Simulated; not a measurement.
## A run on NbP₂ that went wrong

Intended: NbP₂, r2SCAN, plane waves and PAW. The input:

```yaml
crystal:
  lattice:
    - [4.4440017392, -1.6518649596, 0.0]
    - [4.4440017392, 1.6518649596, 0.0]
    - [-3.6822424675, 0.0, 6.6228937678]
  atoms:
    - { symbol: Nb, position: [0.84014981, 0.84014981, 0.79883344] }
    - { symbol: Nb, position: [0.15985019, 0.15985019, 0.20116656] }
    - { symbol: P, position: [0.59729157, 0.59729157, 0.90151873] }
    - { symbol: P, position: [0.40270843, 0.40270843, 0.09848127] }
    - { symbol: P, position: [0.13267672, 0.13267672, 0.52639047] }
    - { symbol: P, position: [0.86732328, 0.86732328, 0.47360953] }
basis:
  ecutwfc: 500
kpoints:
  mp_grid: { grid: [1, 1, 1] }
hamiltonian:
  xc: r2scan
scf:
  occupations: { method: gaussian, width: 0.1 }
output:
  forces: true
  stress: true
  eigenvalues: true
```

Command:

```bash
dft run input.yaml --threads 1 --pin off --max-ram 2560MiB --backend cpu --events-out ev --progress --plain --runs-dir out
```

The program printed (HF is the Harris–Foulkes energy, dr2 the density residual in eV):

```text
Pseudopotential: Nb, paw, valence charge 13, recommended cutoff 500 eV (meta_gga)
Pseudopotential: P, paw, valence charge 5, recommended cutoff 500 eV (meta_gga)
Crystal: 6 atoms, lattice volume = 97.236 Å³
Basis set: ecut = 500 eV, 2473 PW (Γ), exchange–correlation on 144×144×240 points (64 copies of the dense FFT grid, shifted against one another)
Bands: 29, of which v1, the nominal top of the filled ones, is band 23 counted from 1 (22 counted from 0)
Symmetry: 4 space group operations
Space group: C2/m (ITA 12), of the structure as read, at distance tolerance 4.6e-5 Å
k-points: 1
PAW frozen core: Nb, regenerated for the run's functional (the file was generated under x = pbe(κ = 0.804, μ = 0.2195), c = pbe(β = 0.0667))
PAW frozen core: P, regenerated for the run's functional (the file was generated under x = pbe(κ = 0.804, μ = 0.2195), c = pbe(β = 0.0667))
Initial density: superposition of atomic densities, corrected by the library's trained network
SCF iter   1: HF=-12163.435873 eV  Δρ=4.44e-2  dr2=3.36e0  dr2_τ=1.45e-1
SCF iter   2: HF=-12163.236277 eV  Δρ=2.56e-2  dr2=7.12e-1  dr2_τ=4.22e-2
SCF iter   3: HF=-12163.253592 eV  Δρ=9.08e-3  dr2=1.13e-1  dr2_τ=1.60e-2
automatic band count: iteration 3 solves 27 bands in place of 29: the levels show a gap, and the empty bands left out lie too high to hold charge; the band table lists the bands solved (type scf.n_extra_bands for more)
SCF iter   4: HF=-12163.256268 eV  Δρ=2.38e-3  dr2=4.61e-3  dr2_τ=2.20e-4
SCF iter   5: HF=-12163.257478 eV  Δρ=5.23e-4  dr2=4.81e-4  dr2_τ=3.61e-5
SCF iter   6: HF=-12163.257503 eV  Δρ=1.64e-4  dr2=3.42e-5  dr2_τ=2.77e-6
SCF iter   7: HF=-12163.257506 eV  Δρ=4.59e-5  dr2=2.16e-6  dr2_τ=2.60e-7
SCF iter   8: F=-12163.257507 eV  HF=-12163.257507 eV  Δρ=8.52e-6  dr2=7.55e-8  dr2_τ=3.59e-9
SCF 1 converged in 8 iterations: F = -12163.257507 eV  dr2 = 7.55e-8
SCF converged after 8 iterations
Free energy (F): -12163.257507 eV
E sigma→0 (E₀):  -12163.257507 eV
Fermi energy:    12.942451 eV
--- Forces (eV/Å), atoms counted from 1 ---
  atom   1  Nb     2.87982578     0.00000000    -0.74003200
  atom   2  Nb    -2.87982578     0.00000000     0.74003200
  atom   3  P      0.36811828     0.00000000     1.49439382
  atom   4  P     -0.36811828     0.00000000    -1.49439382
  atom   5  P      3.34151819     0.00000000     1.76525023
  atom   6  P     -3.34151819     0.00000000    -1.76525023
--- Stress (GPa, compression-positive) ---
       -5.839410       0.000000      -0.512496
        0.000000      13.290279       0.000000
       -0.512496       0.000000      11.271406
  P = ⅓ Tr σ = 6.2408 GPa (62.408 kbar)
```

Question: What is the cause?
A. An atom listed twice
B. Fixed occupations on a metal
C. One k-point for a metal
D. An unconverged density accepted at the iteration limit
E. An atom left out of the cell, with fixed occupations

Answer: C. One point can't sample a Fermi surface. The cure is a converged mesh.

Fix:

```diff
 kpoints:
-  mp_grid: { grid: [1, 1, 1] }
+  mp_grid: { grid: [12, 12, 6] }
```

The mended run converges, with a pressure of -1.17 GPa, no gap. The faulty run's energy lay 881 meV per atom higher.

The mended run took 2.8 min on 1 thread of Intel(R) Xeon(R) Processor @ 2.50GHz (Skylake/Cascade Lake), with other jobs on the host, peak memory 1.1 GiB.